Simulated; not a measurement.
**Self-consistent states of Si3NiP4 from different starts**

Si3NiP4 is taken as an experimental structure (space group I-42m), 8 atoms in the cell. Source: COD entry 1535789; it may be a high-temperature, high-pressure or metastable form.

```yaml
crystal:
  lattice:
    - [-2.57990, 2.57990, 5.17500]
    - [2.57990, -2.57990, 5.17500]
    - [2.57990, 2.57990, -5.17500]
  atoms:
    - { symbol: Ni, position: [0.00000, 0.00000, 0.00000] }
    - { symbol: Si, position: [0.50000, 0.50000, 0.00000] }
    - { symbol: P, position: [0.63860, 0.12420, 0.00000] }
    - { symbol: P, position: [0.87580, 0.87580, 0.51440] }
    - { symbol: P, position: [0.12420, 0.63860, 0.00000] }
    - { symbol: P, position: [0.36140, 0.36140, 0.48560] }
    - { symbol: Si, position: [0.25000, 0.75000, 0.50000] }
    - { symbol: Si, position: [0.75000, 0.25000, 0.50000] }
```

Numbers behind element symbols give the atom's place in this list.

All numbers below come from DFT, LDA+U, PAW, plane waves, scalar-relativistic (development build ahead of 0.2.0).

```yaml
hubbard_term_dudarev_form: U − J = 2.9 eV on Ni d, on Löwdin-orthonormalised all-electron atomic orbitals
plane_wave_cutoff: 420 eV
k_point_mesh: 4×4×5 (Γ-centred)
occupations: Fermi–Dirac smearing, 0.05 eV
```

With one magnetic atom in the cell its copies can only be parallel; orders in a larger cell may lie lower.

The mesh has less symmetry than the lattice, which lowers the symmetry of the run.

The run was started with:
```sh
dft run input.yaml --threads 2 --pin off --max-ram 5120MiB --backend cpu --events-out ev --progress --plain --runs-dir out
```

Machine: 2 threads of AMD EPYC 7R43 64-Core Processor (shared host).

A plain SCF has the search for lower states switched off and ends at the first converged state.

State 1 (lowest found): non-magnetic, a gap of 0.47 eV on the k-mesh. Reached from:
- usual moment scaled by 1.5, plain SCF [Ni1 3.00 μB]: 18 iterations, 30 s
- usual moment, plain SCF [Ni1 2.00 μB]: 13 iterations, 24 s
- spin on, no moments given (the program may seed its own), plain SCF: 20 iterations, 18 s
- no spin polarisation: 13 iterations, 9.9 s

The 4 converged runs end in 1 distinct state. Spin polarisation gains nothing here: every starting moment dies out. The search isn't exhaustive: larger magnetic cells and non-collinear orders weren't tried.
